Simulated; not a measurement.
A plane-wave DFT run (scalar-relativistic PAW potentials unless the input names others): input and command.

```yaml
crystal:
  lattice:
    - [3.23507082, 0.0, 0.0]
    - [-1.61753541, 2.80165351, 0.0]
    - [0.0, 0.0, 4.88104344]
  atoms:
    - { symbol: "Y", position: [0.3333333333, 0.6666666667, 0.29100557] }
    - { symbol: "Y", position: [0.6666666667, 0.3333333333, 0.70899443] }
    - { symbol: Se, position: [0.0, 0.0, 0.0] }
    - { symbol: O, position: [0.3333333333, 0.6666666667, 0.62565032] }
    - { symbol: O, position: [0.6666666667, 0.3333333333, 0.37434968] }
basis:
  ecutwfc: 420
kpoints:
  mp_grid: { grid: [9, 9, 6] }
hamiltonian:
  xc: lda
scf:
  occupations: { method: gaussian, width: 0.05 }
  max_iter: 100
output:
  forces: true
  eigenvalues: true
  stress: true
```

```bash
dft run input.yaml --threads 1 --pin off --max-ram 1228MiB --backend cpu --events-out ev --progress --plain --runs-dir out
```

Abridged log:
```
Basis set: ecut = 420 eV, 869 PW (Γ)
Bands: 30, of which v1, the nominal top of the filled ones, is band 25 counted from 1 (24 counted from 0)
Symmetry: 12 space group operations
k-points: 62 of 486
SCF iter   1: F=—  HF=-13972.461120 eV  |F-HF|=—  |Δ(HF+E_count)|=         —  Δρ=2.37e-2  dr2=1.70e-1  ethr=1.77e-3  ⟨swp⟩=5.9  Hψ=8072  notcnv=0
SCF iter   2: F=—  HF=-13972.417913 eV  |F-HF|=—  |Δ(HF+E_count)|=   4.32e-2  Δρ=9.55e-3  dr2=2.41e-2  ethr=3.41e-4  ⟨swp⟩=2.0  Hψ=3059  notcnv=0  defer=61
SCF iter   3: F=—  HF=-13972.412095 eV  |F-HF|=—  |Δ(HF+E_count)|=   5.82e-3  Δρ=3.80e-3  dr2=5.11e-3  ethr=4.81e-5  ⟨swp⟩=2.6  Hψ=3068  notcnv=0  defer=61
SCF iter   4: F=—  HF=-13972.410879 eV  |F-HF|=—  |Δ(HF+E_count)|=   1.22e-3  Δρ=8.91e-4  dr2=4.10e-4  ethr=1.02e-5  ⟨swp⟩=2.0  Hψ=3279  notcnv=0  defer=61
SCF iter   5: F=—  HF=-13972.410783 eV  |F-HF|=—  |Δ(HF+E_count)|=   9.55e-5  Δρ=1.88e-4  dr2=1.96e-5  ethr=8.19e-7  ⟨swp⟩=2.7  Hψ=3325  notcnv=0  defer=61
SCF iter   6: F=—  HF=-13972.410772 eV  |F-HF|=—  |Δ(HF+E_count)|=   1.12e-5  Δρ=7.97e-5  dr2=3.02e-6  ethr=3.91e-8  ⟨swp⟩=2.0  Hψ=3355  notcnv=0  defer=61
SCF iter   7: F=—  HF=-13972.410771 eV  |F-HF|=—  |Δ(HF+E_count)|=   7.25e-7  Δρ=1.76e-5  dr2=2.00e-7  ethr=6.03e-9  ⟨swp⟩=2.0  Hψ=3350  notcnv=0  defer=61
SCF iter   8: F=-13972.410771 eV  HF=-13972.410771 eV  |F-HF|=1.02e-8  |Δ(HF+E_count)|=   4.83e-8  Δρ=3.25e-6  dr2=1.08e-8  ethr=2.00e-10  ⟨swp⟩=8.7  Hψ=8209  notcnv=0
SCF 1 converged in 8 iterations: F = -13972.410771 eV  dr2 = 1.08e-8
SCF converged after 8 iterations
Free energy (F): -13972.410771 eV
Harris-Foulkes:  -13972.410771 eV  (|F-HF|=1.02e-8)
Internal energy: -13972.410352 eV  (E = F + TS)
E sigma→0 (E₀):  -13972.410562 eV
Entropy (-TS):   -0.000419 eV (-0.084 meV/atom)
Fermi energy:    23.395457 eV
--- Forces (eV/Å), atoms counted from 1 ---
  atom   1  Y      0.00000000     0.00000000   -17.95468773
  atom   2  Y      0.00000000     0.00000000    17.95468773
  atom   3  Se     0.00000000     0.00000000     0.00000000
  atom   4  O      0.00000000     0.00000000    13.11278237
  atom   5  O      0.00000000     0.00000000   -13.11278237
--- Stress (GPa, compression-positive) ---
      260.596776       0.000000       0.000000
        0.000000     260.596776       0.000000
        0.000000       0.000000     423.013013
  P = ⅓ Tr σ = 314.7355 GPa (3147.355 kbar)
```

Problem. The run was meant for a cell not far from equilibrium. What is wrong with this input?

Solution. The fault is a lattice far too small (lattice vectors times 0.800). Setting it back cures it. The run converged all the same, with an energy at zero smearing 4.6 eV/atom above the reference's, pressure 314.74 GPa, largest force 17.955 eV/Å, no gap on the mesh, so convergence alone doesn't show that an input is right. A reference run of the cell with lattice vectors 4.0438 0.0000 0.0000; -2.0219 3.5021 0.0000; 0.0000 0.0000 6.1013 Å and the atoms in their places converged with pressure -2.52 GPa, largest force 0.961 eV/Å, gap on the mesh 2.56 eV.

The run took 9.7 s on 1 thread of Arm Neoverse N1, on a shared host, peak memory 0.42 GiB.